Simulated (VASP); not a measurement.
# CsH (Fm-3m) in VASP: relaxation of cell and atoms with PBE

Aim: the relaxation of cell and atoms of CsH with PBE.

Program: VASP 6.6.1. These are calculated values, not measurements. Logs are shortened: lines on timing, memory, paths and dates and some standing lists are left out, and cuts for length are marked.

## (1) The undisturbed crystal

The structure is cubic, space group Fm-3m (No. 225). Conventional cell: a = 6.433 Å, b = 6.433 Å, c = 6.433 Å, α = 90.00°, β = 90.00°, γ = 90.00°. Cs (site symmetry m-3m) is surrounded by 6 H at 3.22 Å. H (site symmetry m-3m) has 6 Cs at 3.22 Å as nearest neighbours.

## (2) Relaxation of cell and atoms, PBE (cell and atoms relaxed tightly for response)

File INCAR:

```
SYSTEM = CsH
PREC = Accurate
ENCUT = 600
EDIFF = 1E-7
ISMEAR = 0
SIGMA = 0.01
LREAL = .False.
LASPH = .True.
NELM = 80
ALGO = Normal
ISIF = 3
LWAVE = .False.
LCHARG = .False.
GGA = PE
IBRION = 2
NSW = 80
EDIFFG = -0.001
```

File KPOINTS:

```
Automatic mesh
0
Gamma
  8 8 8
  0 0 0
```

File POSCAR:

```
CsH
1.0
    0.0000000000      3.2165042859      3.2165042859
    3.2165042859      0.0000000000      3.2165042859
    3.2165042859      3.2165042859      0.0000000000
Cs H
1 1
Direct
    0.0000000000      0.0000000000      0.0000000000
    0.5000000000      0.5000000000      0.5000000000
```

Potentials or basis: VASP PAW PBE potentials, release 64 (Cs_sv, H).

On the command line:

```sh
$ cat potpaw_PBE.64/Cs_sv/POTCAR potpaw_PBE.64/H/POTCAR > POTCAR
$ mpirun -np 1 vasp_std > vasp.out
```

OUTCAR:

```text
SYSTEM = CsH
   PREC = Accurate
   ENCUT = 600
   EDIFF = 1E-7
   ISMEAR = 0
   LREAL = .False.
   LASPH = .True.
   NELM = 80
   ISIF = 3
   GGA = PE
   IBRION = 2
   NSW = 80
   EDIFFG = -0.001

 ion  position               nearest neighbor table
   1  0.000  0.000  0.000-
   2  0.500  0.500  0.500-

  LATTYP: Found a face centered cubic cell.
 ALAT       =     6.4330085718

  Lattice vectors:

 A1 = (   0.0000000000,   3.2165042859,   3.2165042859)
 A2 = (   3.2165042859,   0.0000000000,   3.2165042859)
 A3 = (   3.2165042859,   3.2165042859,   0.0000000000)

Analysis of symmetry for initial positions (statically):
=====================================================================
 Subroutine PRICEL returns:
 Original cell was already a primitive cell.

 Routine SETGRP: Setting up the symmetry group for a
 face centered cubic supercell.

 Subroutine GETGRP returns: Found 48 space group operations
 (whereof 48 operations were pure point group operations)
 out of a pool of 48 trial point group operations.

The static configuration has the point symmetry O_h .

Analysis of symmetry for dynamics (positions and initial velocities):
=====================================================================
 Subroutine PRICEL returns:
 Original cell was already a primitive cell.

 Routine SETGRP: Setting up the symmetry group for a
 face centered cubic supercell.

 Subroutine GETGRP returns: Found 48 space group operations
 (whereof 48 operations were pure point group operations)
 out of a pool of 48 trial point group operations.

The dynamic configuration has the point symmetry O_h .

 Subroutine INISYM returns: Found 48 space group operations
 (whereof 48 operations are pure point group operations),
 and found     1 'primitive' translations

----------------------------------------------------------------------------------------

                                     Primitive cell

  volume of cell :      66.5553

  direct lattice vectors                    reciprocal lattice vectors
     0.000000000  3.216504286  3.216504286    -0.155448262  0.155448262  0.155448262
     3.216504286  0.000000000  3.216504286     0.155448262 -0.155448262  0.155448262
     3.216504286  3.216504286  0.000000000     0.155448262  0.155448262 -0.155448262

  length of vectors
     4.548823985  4.548823985  4.548823985     0.269244287  0.269244287  0.269244287

  position of ions in fractional coordinates (direct lattice)
     0.000000000  0.000000000  0.000000000
     0.500000000  0.500000000  0.500000000

  ion indices of the primitive-cell ions
   primitive index   ion index
                 1           1
                 2           2

----------------------------------------------------------------------------------------

 KPOINTS: Automatic mesh

Automatic generation of k-mesh.
 Grid dimensions read from file:
 generate k-points for:    8    8    8

 Generating k-lattice:

  Cartesian coordinates                     Fractional coordinates (reciprocal lattice)
    -0.019431033  0.019431033  0.019431033     0.125000000  0.000000000  0.000000000
     0.019431033 -0.019431033  0.019431033     0.000000000  0.125000000  0.000000000
     0.019431033  0.019431033 -0.019431033     0.000000000  0.000000000  0.125000000

  Length of vectors
     0.033655536  0.033655536  0.033655536

  Shift w.r.t. Gamma in fractional coordinates (k-lattice)
     0.000000000  0.000000000  0.000000000

 Subroutine IBZKPT returns following result:
 ===========================================

 Found     29 irreducible k-points:

 Following reciprocal coordinates:
            Coordinates               Weight
  0.000000  0.000000  0.000000      1.000000
  0.125000  0.000000  0.000000      8.000000
  0.250000  0.000000  0.000000      8.000000
  0.375000  0.000000  0.000000      8.000000
  0.500000  0.000000  0.000000      4.000000
  0.125000  0.125000  0.000000      6.000000
[... 16 lines left out ...]
  0.500000  0.250000  0.125000     48.000000
 -0.375000  0.250000  0.125000     24.000000
 [... further k-points ...]
   k-points           NKPTS =     29   k-points in BZ     NKDIM =     29   number of bands    NBANDS=      9
   number of dos      NEDOS =    301   number of ions     NIONS =      2
   total plane-waves  NPLWV =  46656
   dimension x,y,z NGX =    36 NGY =   36 NGZ =   36
   dimension x,y,z NGXF=    72 NGYF=   72 NGZF=   72
   ions per type =               1   1
   NGX,Y,Z   is equivalent  to a cutoff of  13.16, 13.16, 13.16 a.u.
   NGXF,Y,Z  is equivalent  to a cutoff of  26.31, 26.31, 26.31 a.u.
 SYSTEM =  CsH
   PREC   = accura    normal or accurate (medium, high low for compatibility)
   ISTART =      0    job   : 0-new  1-cont  2-samecut
   ICHARG =      2    charge: 1-file 2-atom 10-const
   ISPIN  =      1    spin polarized calculation?
   LNONCOLLINEAR =      F non collinear calculations
   LSORBIT =      F    spin-orbit coupling
   LASPH  =      T    aspherical Exc in radial PAW
   ENCUT  =  600.0 eV  44.10 Ry    6.64 a.u.   9.09  9.09  9.09*2*pi/ulx,y,z
   NELM   =     80;   NELMIN=  2; NELMDL= -5     # of ELM steps
   EDIFF  = 0.1E-06   stopping-criterion for ELM
   LREAL  =      F    real-space projection
   EDIFFG = -.1E-02   stopping-criterion for IOM
   NSW    =     80    number of steps for IOM
   IBRION =      2    ionic relax: 0-MD 1-quasi-New 2-CG
   NFREE  =      1    steps in history (QN), initial steepest desc. (CG)
   ISIF   =      3    stress and relaxation
   ISYM   =      2    0-nonsym 1-usesym 2-fastsym
   POTIM  = 0.5000    time-step for ionic-motion
   TEBEG  =    0.0;   TEEND  =   0.0 temperature during run
   PSTRESS=    0.0 pullay stress
   NELECT =      10.0000    total number of electrons
   NUPDOWN=      -1.0000    fix difference up-down
   EMIN   =  10.00;   EMAX   =-10.00  energy-range for DOS
   EFERMI =   0.00;   METHOD = LEGACY
   ISMEAR =     0;   SIGMA  =   0.01  broadening in eV -4-tet -1-fermi 0-gaus
   EFERMI_NEDOS =   21; number of points for ismear=-14 and -15
   IALGO  =     38    algorithm
   IMIX   =      4    mixing-type and parameters
     AMIX     =   0.40;   BMIX     =  1.00
     AMIX_MAG =   1.60;   BMIX_MAG =  1.00
  volume/ion in A,a.u.               =      33.28       224.57
  Fermi-wavevector in a.u.,A,eV,Ry     =   0.870323  1.644673 10.305909  0.757463
  Thomas-Fermi vector in A             =   1.989272
   LORBIT       =      0    0 simple, 1 ext, 2 COOP (PROOUT), +10 PAW based schemes
   GGA     = PE    functional components
   LHFCALC =     F    Hartree Fock is set to
   AEXX    =    0.0000 exact exchange contribution
   IVDW    =     0    specifies the selected vdW correction
   LEPSILON=     F    determine dielectric tensor
   LRPA    =     F    only Hartree local field effects (RPA)
 conjugate gradient relaxation of ions
 non-spin polarized calculation
 Gauss-broadening in eV      SIGMA  =   0.01
  energy-cutoff  :      600.00
  volume of cell :       66.56
 maximum number of plane-waves:      2252
   NGX = 19   NGY = 19   NGZ = 19

--------------------------------------- Ionic step        1  -------------------------------------------

 number of electron      10.0000000 magnetization

 Free energy of the ion-electron system (eV)
  ---------------------------------------------------
  ext. energy  EPLUGINS =         0.00000000
  ---------------------------------------------------
  free energy    TOTEN  =        -4.55178311 eV

  energy without entropy =       -4.55178311  energy(sigma->0) =       -4.55178311

------------------------ aborting loop because EDIFF is reached ----------------------------------------

  FORCE on cell =-STRESS in cart. coord.  units (eV):
  Direction    XX          YY          ZZ          XY          YZ          ZX
  --------------------------------------------------------------------------------------
  -------------------------------------------------------------------------------------
  Total        0.0172824      0.0172824      0.0172824     -0.0000000      0.0000000      0.0000000
  in kB        0.4160375      0.4160375      0.4160375     -0.0000000      0.0000000      0.0000000
  external PRESSURE =       0.4160375 kB  Pullay stress =       0.0000000 kB
[... 57 lines left out ...]
  energy  without entropy=       -4.5518012814  energy(sigma->0) =       -4.55180128

--------------------------------------- Ionic step        3  -------------------------------------------

 number of electron      10.0000001 magnetization

 Free energy of the ion-electron system (eV)
  ---------------------------------------------------
  ext. energy  EPLUGINS =         0.00000000
  ---------------------------------------------------
  free energy    TOTEN  =        -4.55182010 eV

  energy without entropy =       -4.55182010  energy(sigma->0) =       -4.55182010

 E-fermi :   0.0638     XC(G=0):  -7.0954

 val. band max:       -0.0329886156   @ k =   0.5000   0.0000   0.0000
 cond. band min:       2.3140963230   @ k =   0.5000   0.0000   0.0000
 fundamental gap:      2.3470849385
 Fermi energy:         0.0637730972

 k-point     1 :       0.0000    0.0000    0.0000
  band No.  band energies     occupation
      1     -21.4596      2.00000
      2      -7.9522      2.00000
      3      -7.9522      2.00000
      4      -7.9522      2.00000
      5      -1.6705      2.00000
      6       5.1921      0.00000
      7       5.1921      0.00000
      8       5.1921      0.00000
      9       5.7369      0.00000
[... 265 lines left out ...]
 k-point    24 :      -0.3750    0.2500    0.1250
  band No.  band energies     occupation
      1     -21.3809      2.00000
      2      -8.5934      2.00000
      3      -8.2271      2.00000
      4      -8.0994      2.00000
      5      -0.3900      2.00000
      6       3.0707      0.00000
      7       4.5019      0.00000
      8       5.3574      0.00000
      9       7.3306      0.00000

 [... further k-points ...]

------------------------ aborting loop because EDIFF is reached ----------------------------------------

  FORCE on cell =-STRESS in cart. coord.  units (eV):
  Direction    XX          YY          ZZ          XY          YZ          ZX
  --------------------------------------------------------------------------------------
  -------------------------------------------------------------------------------------
  Total        0.0008280      0.0008280      0.0008280      0.0000000     -0.0000000      0.0000000
  in kB        0.0198492      0.0198492      0.0198492      0.0000000     -0.0000000      0.0000000
  external PRESSURE =       0.0198492 kB  Pullay stress =       0.0000000 kB
[... 17 lines left out ...]
  FREE ENERGIE OF THE ION-ELECTRON SYSTEM (eV)
  ---------------------------------------------------
  free  energy   TOTEN  =        -4.5518201012 eV

  energy  without entropy=       -4.5518201012  energy(sigma->0) =       -4.55182010

 reached required accuracy - stopping structural energy minimisation
```

Run time: 87 s. Hardware: 1 thread of Intel Xeon Platinum 8175M at 2.50GHz (Skylake/Cascade Lake), shared host; peak memory 0.22 GiB.

Results:

```
Free energy                            : -4.5518 eV
Relaxed volume                         : 33.42 Å³/atom
Relaxed cell                           : a = 4.555 Å, b = 4.555 Å, c = 4.555 Å, α = 60.00°, β = 60.00°, γ = 60.00°
Space group after relaxing (to 0.05 Å) : Fm-3m (No. 225)
Energy gained by relaxing              : 0.0 meV/atom
Ionic steps                            : 3
Pressure after relaxing                : 0.0 GPa
Band gap on the k mesh                 : 2.35 eV, direct
```

Final structure:
```xyz
2
Lattice="0.0000 3.2210 3.2210 3.2210 0.0000 3.2210 3.2210 3.2210 0.0000" Properties=species:S:1:pos:R:3 pbc="T T T"
Cs    0.0000    0.0000    0.0000
H     3.2210    3.2210    3.2210
```

Caveat: spin-orbit coupling is left out, which moves the levels of the heavy elements.
